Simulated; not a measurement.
**Ga2O3 (C2/m) by several functionals**

From the experimental literature:
- lattice constant a: 12.214 Å (a, conventional base-centred cell, first experimental column; Literature experimental value quoted for comparison; quoted in “Band-to-band transitions, selection rules, effective mass and exciton binding energy parameters in monoclinic beta-Ga2O3”, 2017, arxiv:1704.06711)
- lattice constant b: 3.0371 Å (b, first experimental column; Literature experimental value quoted for comparison; quoted in “Band-to-band transitions, selection rules, effective mass and exciton binding energy parameters in monoclinic beta-Ga2O3”, 2017, arxiv:1704.06711)
- lattice constant c: 5.7981 Å (c, first experimental column; Literature experimental value quoted for comparison; quoted in “Band-to-band transitions, selection rules, effective mass and exciton binding energy parameters in monoclinic beta-Ga2O3”, 2017, arxiv:1704.06711)
- band gap: 4.85 eV (band gap, quoted experimental value; Literature value quoted in passing in the DFT section; measurement method, temperature and polarization not given; quoted in “Contactless doping characterization of Ga2O3 using acceptor Cd probes”, 2022, pmc:9418202)
- band gap: 4.6 eV (optical gap, direct-transition analysis, x = 0.0; 300 K; diffuse reflectance, Tauc plot; powder; Direct-transition Tauc analysis of powder; fundamental gap is indirect, about 0.04 eV lower; authors note value slightly below literature 4.69–4.8 eV; “Photoelectric Studies as the Key to Understanding the Nonradiative Processes in Chromium Activated NIR Materials”, 2024, pmc:11328124)

The calculated numbers come from an electronic-structure code. No magnetic order; the structure comes from an open crystallographic database, the properties from the calculation.

Ga2O3 (from a published structure), relaxed with r2SCAN. Ga is surrounded by 4 O at 1.83–1.87 Å; Ga is surrounded by 6 O at 1.94–2.08 Å; O is surrounded by 3 Ga at 1.83–1.94 Å; O is surrounded by 4 Ga at 1.87–2.08 Å; O is surrounded by 3 Ga at 1.84–1.94 Å.

Space group C2/m (No. 12). a = 12.255 Å, b = 3.039 Å, c = 5.808 Å, α = 90.00°, β = 103.81°, γ = 90.00°

| atom | site | symmetry | x | y | z |
| --- | --- | --- | --- | --- | --- |
| Ga | 4i | m | 0.0905 | 0.0000 | 0.7948 |
| Ga | 4i | m | 0.1587 | 0.5000 | 0.3144 |
| O | 4i | m | 0.1642 | 0.0000 | 0.1091 |
| O | 4i | m | 0.1733 | 0.0000 | 0.5635 |
| O | 4i | m | 0.4963 | 0.0000 | 0.2563 |

Gaps on the r2SCAN cell, each the least over its mesh and the special points:
```
  level  k mesh  gap (eV)      kind                      edges  least direct gap (eV)
    PBE   8×8×4      2.37  indirect            M₂–D (0.20) → Γ                   2.39
PBE+SOC   8×8×4      2.37  indirect  (0.448, -0.458, -1/2) → Γ                   2.39
 r2SCAN   8×8×4      3.02  indirect  (0.448, -0.458, -1/2) → Γ                   3.05
  HSE06   6×6×4      4.18  indirect  (0.448, -0.458, -1/2) → Γ                   4.20
```
PBE: smearing of 0.02 eV; the others have fixed occupations.
Wave cutoffs: 420 eV, 500 eV (r2SCAN).
Points off the special ones are mesh points or PBE's searched band edges, reused at the other levels.

With HSE06 the valence top lies at k = (0.448, -0.458, -1/2) and the conduction bottom at Γ, 4.18 eV higher; the smallest vertical gap, at Γ, is 4.20 eV. Least and direct gap differ so little that the kind isn't settled. Spin-orbit coupling changes the PBE gap by 0.00 eV, to 2.37 eV.

r2SCAN covers 36 % of the step from PBE to HSE06. For gaps to 0.1 eV, spin-orbit coupling (up to 0.01 eV here) can be left out. Direct and least gap lie within 0.04 eV at some levels, so the kind of gap isn't settled.

Comparison with experiment:
- Lattice constant a, measured 12.214 Å: PBE 12.452 (+2.0 %), r2SCAN 12.255 (+0.3 %).
- Lattice constant b, measured 3.0371 Å: PBE 3.084 (+1.5 %), r2SCAN 3.039 (+0.1 %).
- Lattice constant c, measured 5.7981 Å: PBE 5.877 (+1.4 %), r2SCAN 5.808 (+0.2 %).
- Gap, measured 4.85 eV, the middle of 3 reports from 4.6 to 4.85 eV: PBE 2.37 (-2.48), PBE+SOC 2.37 (-2.48), r2SCAN 3.02 (-1.83), HSE06 4.18 (-0.67) eV.
The calculated lattice is static; the measured one holds thermal expansion and zero-point motion. Measured gaps include zero-point and thermal shifts, optical ones also the exciton binding, and spin-orbit coupling, which only the levels marked +SOC hold. Reports marked as nanostructured, strained, doped, implanted or mixed samples, and transport gaps, were set aside.

Coordinates of k points refer to the reciprocal vectors of the primitive cell of the runs.

The meshes of the hybrids are coarse, so their gaps aren't converged to the digits shown.

Run times: 6 timed runs behind this (inputs of 10 atoms) needed 29 s to 5.2 min of wall time each (median 1.7 min), on one thread of AMD EPYC 7R13 (Zen 3), plus one NVIDIA H100 GPU for 2 of the runs. For example: PBE band structure, 29 s on one thread; r2SCAN single point, 51 s on one thread; PBE relaxation, 2.6 min on one thread; HSE06 single point, 4.1 min on one NVIDIA H100 GPU, with one thread; r2SCAN relaxation, 5.2 min on one thread. Launch command of the longest: `dft run input.yaml --threads 1 --pin off --max-ram 29491MiB --backend cpu --events-out ev --progress --plain --runs-dir out`. This isn't a like-for-like benchmark. The hosts were shared with other jobs. The program was a development build.
